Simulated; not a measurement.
# TiZn: convergence with scf exx energy threshold

The system is TiZn.

```
Zn Ti
1.0
     3.12375    0.00000    0.00000
     0.00000    3.12375    0.00000
     0.00000    0.00000    3.12375
Zn Ti
1 1
Direct
  0.00000 0.00000 0.00000
  0.50000 0.50000 0.50000
```

The cell comes from a database or a generator and needn't be the stable form of this composition.

```yaml
Program: an electronic-structure code
Task: convergence study
Functional: PBE0
Potentials_or_basis: built-in PAW earlier set
Cutoff: 910 eV
Density_cutoff: 3640 eV
k_mesh: 5 × 5 × 5
Occupations: gaussian, width 0.05 eV
Spin: no spin polarisation
```

These are the settings of the first run; the series varies scf exx energy threshold, with any setting tied to it.

Hardware: 2 threads of Arm Neoverse V1, with other jobs on the host.

| scf exx energy threshold | energy less the tightest run, at zero smearing (meV/atom) | SCF cycles | CPU time (s) | peak memory (GiB) |
| --- | --- | --- | --- | --- |
| 0.01 | 0.00 | 22 | 83 | 2.1 |
| 0.001 | 0.00 | 22 | 84 | 2.1 |
| 0.0001 | 0.00 | 22 | 80 | 2.1 |
| 1e-05 | 0.00 | 22 | 74 | 2.1 |
| 1e-06 | 0.00 | 22 | 73 | 2.1 |
| 1e-07 | 0.00 | 25 | 82 | 2.1 |

Against the tightest run, the energy stays within 1 meV/atom from 0.01 on. The tightest run that finished is the yardstick and may itself not be fully converged.
